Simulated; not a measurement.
**NbIr, one cell by several methods**

```
Nb Ir
1.0
     2.84800    0.00000    0.00000
     0.00000    2.84800    0.00000
     0.00000    0.00000    3.86300
Nb Ir
1 1
Direct
  0.50000 0.50000 0.50000
  0.00000 0.00000 0.00000
```

Atoms are numbered in the order listed.

The cell comes from COD entry 2310164, which wasn't checked; take it as a given geometry.

No spin–orbit coupling, which matters for the heavy atoms here.

Levels of theory: DFT, PBE, PAW with the program's default frozen-core files, scalar-relativistic; DFT, PBE, all-electron LAPW, scalar-relativistic.

For PAW: a Γ-centred 14×14×11 k mesh, Fermi–Dirac smearing of 0.08 eV, cutoff 420 eV, no spin polarisation. LAPW targets a basis error of 0.25 meV/atom. The runs share mesh, smearing and spin set-up. Plane-wave (PAW) pressures include the program's estimate of the Pulay term.

Stress and pressure are positive in compression.

Levels count from the Fermi level.

PAW results:

```
                      quantity     PAW
                pressure (GPa)    6.78
               stress xx (GPa)    6.63
               stress zz (GPa)    7.06
highest filled level at X (eV)  -1.024
  lowest empty level at X (eV)   1.158
highest filled level at R (eV)  -0.468
  lowest empty level at R (eV)   0.507
highest filled level at A (eV)  -1.311
  lowest empty level at A (eV)   1.436
```

(1) What does full-potential LAPW give for the same quantities?

## Answers

(1) 
```json
{"quantity": "pressure (GPa)", "LAPW": "6.77"}
{"quantity": "stress xx (GPa)", "LAPW": "6.63"}
{"quantity": "stress zz (GPa)", "LAPW": "7.05"}
{"quantity": "highest filled level at X (eV)", "LAPW": "-1.024"}
{"quantity": "lowest empty level at X (eV)", "LAPW": "1.159"}
{"quantity": "highest filled level at R (eV)", "LAPW": "-0.467"}
{"quantity": "lowest empty level at R (eV)", "LAPW": "0.505"}
{"quantity": "highest filled level at A (eV)", "LAPW": "-1.310"}
{"quantity": "lowest empty level at A (eV)", "LAPW": "1.435"}
```

Timing: of two timed runs behind this (inputs of 2 atoms), the shorter needed 17 s of wall time and the longer 2.4 min, on one thread of Intel Xeon Platinum 8488C (Sapphire Rapids). Launch command: `dft run input.yaml --threads 1 --pin off --max-ram 2048MiB --backend cpu --events-out ev --progress --plain --runs-dir out`. The hosts were shared, and the program was a development build.
